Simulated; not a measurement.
Defects and dopants in GaN

Calculated with a plane-wave PAW code (scalar-relativistic, PAW set soft_2), not measured. The host crystal, relaxed (Kohn–Sham gap 1.88 eV):

```
Ga N
1.0
     3.18280    0.00000    0.00000
    -1.59140    2.75639    0.00000
     0.00000    0.00000    5.18520
Ga N
2 2
Direct
  0.66667 0.33333 0.49917
  0.33333 0.66667 0.99917
  0.66667 0.33333 0.87583
  0.33333 0.66667 0.37583
```

Atoms are relaxed in small periodic supercells at the host's cell. Formation energies are those of the neutral defect, with atoms from and to the elements' standard states and no corrections; they are left out where an element with a U changes, an open 4f shell is known to end too high at times, atoms moved far or the cell holds a carrier in a band. Distances are those to the atoms of the nearest element, out to 1.25 times the shortest (mean and range); atoms of other elements can lie among them. They are left out where the atom moved off its site or the cell is too small to hold the shell. Moments under 0.05 μB aren't shown.

| defect | method | host atoms | formation energy (eV) | nearest element, host → defect (Å) | notes |
| --- | --- | --- | --- | --- | --- |
| Be on a Ga site | PBEsol | 36 | – | 4 N: 1.95 → 1.83 (1.80 to 1.84) | b c d e |
| C on a Ga site | PBEsol | 36 | – | 4 N: 1.95 → 1.56 (1.55 to 1.57) | a d |
| O on an N site | PBEsol | 36 | – | 4 Ga: 1.95 → 2.01 | d |
| Al on a Ga site | PBEsol | 36 | -1.73 | 4 N: 1.95 → 1.90 | – |
| Si on a Ga site | PBEsol | 36 | – | 4 N: 1.95 → 1.79 | d |
| Ca on a Ga site | PBEsol | 36 | – | 4 N: 1.95 → 2.21 (2.20 to 2.22) | d |
| Sc on a Ga site | PBEsol | 36 | -1.80 | 4 N: 1.95 → 2.05 (2.04 to 2.06) | – |
| Zn on a Ga site | PBEsol | 36 | – | 4 N: 1.95 → 2.00 (1.99 to 2.01) | d |
| Ge on a Ga site | PBEsol | 36 | – | 4 N: 1.95 → 1.90 | d |

Notes: a, a small atom held on a large site by symmetry is probably on a saddle, so no energy is given; b, bands were filled unevenly over the k points at some point of the run; c, the moment set at the start was not kept; d, the neutral cell holds a carrier in a band of the host; e, the odd electron ends without a moment, so a state with one unpaired electron may lie lower.

Caveats: atoms kept the symmetry of the start, so a distorted state could lie lower; small cells.

Timing: 39 of the runs behind this needed 1.2 s to 1.8 min of wall time each (median 12 s), on 8 threads of various AMD EPYC and Arm Neoverse processors. Of these: PBEsol cell relaxation (6 runs, 4 atoms), 2.1 to 4.3 s each; PBEsol single point (6 runs, 36 atoms), 3.5 to 5.3 s each; PBEsol phonon run (5 runs), 12 to 19 s each; PBEsol relaxation (16 runs, 36 atoms), 10 s to 1.8 min each. Launch command: `dft run input.yaml --threads 8 --pin off --max-ram 16384MiB --backend cpu --events-out ev --progress --plain --runs-dir out`. This isn't a like-for-like benchmark. The machines were shared, so the times are rough. The program was a development build.
